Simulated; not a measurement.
## Te in place of Se: HgSe and HgTe

These are results of DFT PBE+D3(BJ), scalar-relativistic, plane waves, PAW, not measurements. All cells share a 420 eV cutoff and Γ-centred k meshes spaced at most about 0.3 Å⁻¹ (about 0.25 or finer for metals, 2π included). No spin polarisation.

The zero of energy is the elements' standard structures at the same level; no fitted shifts are applied. The references include crystalline Hg.

HgSe in the zinc blende type (F-43m (No. 216); Materials Project, matches COD) has a = 6.172 Å, 29.40 Å³/atom, shortest distance 2.67 Å (Hg–Se), formation energy -0.17 eV/atom, no gap on its mesh:

```
CELL_PARAMETERS angstrom
0.00000 3.08623 3.08623
3.08623 0.00000 3.08623
3.08623 3.08623 0.00000
ATOMIC_POSITIONS crystal
Hg 0.00000 0.00000 0.00000
Se 0.25000 0.25000 0.25000
```

Question: Predict cell, gap and energy of HgTe in the same type.

Answer: HgTe (Materials Project, matches COD) has a = 6.546 Å, 35.06 Å³/atom, shortest distance 2.83 Å (Hg–Te), formation energy -0.10 eV/atom, no gap on its mesh. The volume per atom changes by +19.3 % and the formation energy by +0.08 eV/atom (from unrounded values). The covalent radius goes from 1.20 Å (Se) to 1.38 Å (Te), a change of +0.18 Å, and the nearest contact of that site goes from 2.67 Å (Se–Hg) to 2.83 Å (Te–Hg); the electronegativity goes from 2.55 to 2.10.

```xyz
2
Lattice="0.0000 3.2729 3.2729 3.2729 0.0000 3.2729 3.2729 3.2729 0.0000" Properties=species:S:1:pos:R:3 pbc="T T T"
Hg    0.0000    0.0000    0.0000
Te    4.9094    4.9094    4.9094
```

These runs have no spin–orbit coupling, which can matter for Hg and Te. A negative formation energy doesn't yet make a cell stable against other compositions.
